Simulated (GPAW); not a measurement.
A run of GPAW 26.7.0 is set up as follows.

File run.py:

```python
from ase import Atoms
from ase.filters import FrechetCellFilter
from ase.io import write
from ase.optimize import BFGS
from gpaw import GPAW, PW, setup_paths

setup_paths.insert(0, '.')

atoms = Atoms(['Ti', 'B', 'B'],
              cell=[[3.0292, 0.0, 0.0],
                    [-1.5146, 2.6233641531, 0.0],
                    [0.0, 0.0, 3.2284]],
              scaled_positions=[[0.0, 0.0, 0.0],
                                [0.6666666667, 0.3333333333, 0.5],
                                [0.3333333333, 0.6666666667, 0.5]],
              pbc=True)

calc = GPAW(mode=PW(800),
            xc='PBEsol',
            kpts={'size': (7, 7, 6), 'gamma': True},
            occupations={'name': 'fermi-dirac', 'width': 0.05},
            nbands=20,
            convergence={'density': 1e-05, 'forces': 0.0001},
            maxiter=150,
            txt='gpaw.txt')
atoms.calc = calc
opt = BFGS(FrechetCellFilter(atoms), trajectory='relax.traj', logfile='-')
done = opt.run(fmax=0.02, steps=60)
calc.write('gs.gpw')
write('result.traj', atoms)
print('Converged:', done)
print('Cell:', atoms.cell.cellpar().round(4))
print('Volume:', round(atoms.get_volume(), 4))
print(atoms.get_scaled_positions().round(5))
```

Potentials or basis: PAW data sets generated in the run's folder for this functional, pw.

Command:

```bash
$ gpaw-setup -f PBEsol B Ti
$ OMP_NUM_THREADS=1 python run.py
```

Question: Predict the band gap on the k mesh.

Answer: None (metal or under the smearing width).

Question: Estimate the relaxed volume.

Answer: 8.39 Å³/atom.

Question: Predict the relaxed cell.

Answer: a = 3.020 Å, b = 3.020 Å, c = 3.185 Å, α = 90.00°, β = 90.00°, γ = 120.00°.

The path:
```
step  energy change (eV)  largest force (eV/Å)  pressure (GPa)  volume (Å³)
   1              0.0000                0.0000           -4.65        25.66
   2             -0.0024                0.0000           -3.79        25.56
   3             -0.0070                0.0000            0.44        25.14
   4             -0.0071                0.0000            0.36        25.14
   5             -0.0077                0.0000            0.00        25.16
```

Caveat: the real-space grid changes only in steps as the cell moves.

Time and hardware: the PBEsol cell relaxation behind this (3 atoms in its input) took 56 s of wall time on one thread of Arm Neoverse V2. The host was shared, so the time is rough.
